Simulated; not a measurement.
**ZnCdSe2: the gap under pressure**

ZnCdSe2, P3m1, a = 4.125 Å, c = 6.830 Å. The structure is a Materials Project entry; whether it is the stable form wasn't checked. The program: PBEsol, PAW, 420 eV, Γ-centred 12×12×6 mesh on 4 atoms, Gaussian smearing 0.02 eV; no spin polarisation. Cell and atoms are relaxed at each pressure, and no other structure is tried, so the rows at high pressure may lie past a change of phase. The gap is sought over the whole zone. The pressures are the targets, met within 0.02 GPa.

```tsv
P (GPa)	gap y (eV)
-1.0	?
0.0	0.657
1.0	0.693
4.0	0.787
12.0	0.962
```

**Question.** Fit y = E0 + αP + βP² to the other rows and predict the missing gap.

**Answer.** Least squares on the rows shown. y = 0.6574 + 0.03599 P − 0.0008837 P². So α = 36.0 meV/GPa at zero pressure. At P = -1.0 the fit asked for gives 0.621 eV. The run gave 0.616 eV, so the fit is 0.005 eV too high, a small miss on the scale of the series.

Spin-orbit coupling is left out; it would lift a valence top of Se p states by 0.1 to 0.15 eV. Semilocal functionals give gaps under the measured ones; changes of the gap mostly carry over better.

Cost: 5 runs of about 26 core-minutes in all, on Arm Neoverse N1 (shared hosts).